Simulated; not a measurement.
MnRh under compression and expansion

```
Mn Rh
1.0
     3.04400    0.00000    0.00000
     0.00000    3.04400    0.00000
     0.00000    0.00000    3.04400
Mn Rh
1 1
Direct
  0.00000 0.00000 0.00000
  0.50000 0.50000 0.50000
```

Conventional cell: a = 3.044 Å, b = 3.044 Å, c = 3.044 Å, α = 90.00°, β = 90.00°, γ = 90.00°. Mn (atom 1) has 8 Rh at 2.64 Å as nearest neighbours. Rh (atom 2) has 8 Mn at 2.64 Å as nearest neighbours.

The cell is COD entry 1522186, as deposited and not checked against the literature; nothing was relaxed.

The magnetic state is the one reached from the start moments; no search over orders was made, so it needn't be the ground state.

All numbers are computed: DFT, PBE, all-electron LAPW, scalar-relativistic; DFT, PBE, PAW with the program's default frozen-core files, scalar-relativistic.

For LAPW: a Γ-centred 11×11×11 k mesh, Fermi–Dirac smearing of 0.03 eV, basis error target 0.25 meV/atom, spin-polarised from start moments Mn1 4 μB. PAW takes a cutoff of 420 eV at this cell. The runs share mesh, smearing and spin set-up. Plane-wave (PAW) pressures include the program's estimate of the Pulay term.

The cell above is scaled evenly, with fractional coordinates and shape held.

| V/V(cell) | V (Å³/atom) | P, LAPW (GPa) | P, PAW (GPa) | moment, LAPW (μB) | free energy over the lowest listed, PAW (meV/atom) |
| --- | --- | --- | --- | --- | --- |
| 0.9405 | 13.264 | 10.39 | 10.43 | 4.04 | 19.7 |
| 0.9700 | 13.680 | ? | ? | ? | ? |
| 1.0000 | 14.103 | -2.19 | -2.15 | 4.06 | 0.0 |
| 1.0300 | 14.526 | -7.01 | -6.97 | 4.07 | 12.3 |
| 1.0600 | 14.949 | -10.87 | -10.83 | 4.10 | 35.9 |

Task: Fill in the row V/V(cell) = 0.9700.

Result: P, LAPW (GPa) = 3.57, P, PAW (GPa) = 3.61, moment, LAPW (μB) = 4.05, free energy over the lowest listed, PAW (meV/atom) = 1.7.

Task: What do Birch–Murnaghan fits to the pressures give?

Result: LAPW: V0 = 13.93 Å³/atom, B0 = 186 GPa, B0′ = 5.3; PAW: V0 = 13.93 Å³/atom, B0 = 186 GPa, B0′ = 5.3.

PAW's V0 lies 0.02 % from the all-electron value and its B0 -0.1 %. Symmetry fixes shape and coordinates here, so this is the relaxed modulus.

Timing: 10 timed runs behind this (inputs of 2 atoms) took 6.4 to 42 s of wall time each (median 25 s), on one thread (processor not recorded). The program was a development build.
